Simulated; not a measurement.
Li3Bi:

```xyz
4
Lattice="0.0000 3.3455 3.3455 3.3455 0.0000 3.3455 3.3455 3.3455 0.0000" Properties=species:S:1:pos:R:3 pbc="T T T"
Bi    0.0000    0.0000    0.0000
Li    1.6727    1.6727    1.6727
Li    3.3455    3.3455    3.3455
Li    5.0182    5.0182    5.0182
```

The cell comes from a database or a generator and needn't be the stable form of this composition.

```yaml
Program: an electronic-structure code
Task: single point
Functional: PBE
Potentials_or_basis: built-in PAW
Cutoff: "420 eV (not typed: the program's choice for these potentials)"
k_mesh: 7 × 7 × 7
Occupations: fermi-dirac, width 0.05 eV
Spin: no spin polarisation
```

On this cell: pressure 0.4 GPa; largest force zero by symmetry; band gap on the k mesh 0.48 eV, indirect (least direct gap 1.01 eV).

The same run follows on a disturbed copy (atoms moved at random, drawn with an rms of 0.05 Å):

```
Bi Li
1.0
     0.00000    3.34550    3.34550
     3.34550    0.00000    3.34550
     3.34550    3.34550    0.00000
Bi Li
1 3
Cartesian
  0.0243 0.0600 0.0056
  1.6605 1.6662 1.6624
  3.3280 3.3414 3.3644
  5.0108 5.0115 5.0158
```

What does the disturbed cell give?

The energy moves by +2.2 meV/atom; pressure 0.5 GPa; largest force 0.226 eV/Å; band gap on the k mesh 0.48 eV, indirect (least direct gap 1.01 eV).

Forces in eV/Å, atoms in the order of the input:
```
Bi  -0.103 -0.197 -0.038
Li   0.058  0.103  0.051
Li   0.006 -0.007 -0.027
Li   0.039  0.100  0.014
```

Caveats: odd divisions of the mesh miss points on the zone boundary, where band edges often lie, so the gap on the mesh can be too wide; spin-orbit coupling is left out, which as a rule narrows the gap of such compounds by several tenths of an eV.

A k mesh can miss the band edges.

Cost: of two timed runs behind this (PBE single point; inputs of 4 atoms), the shorter needed 0.75 s of wall time and the longer 7.2 s, on 2 threads of AMD EPYC 7B13 (Zen 3). Launch command: `dft run input.yaml --threads 2 --pin off --max-ram 5120MiB --backend cpu --events-out ev --progress --plain --runs-dir out`. The hosts were shared, so the times are rough. The program was a development build.
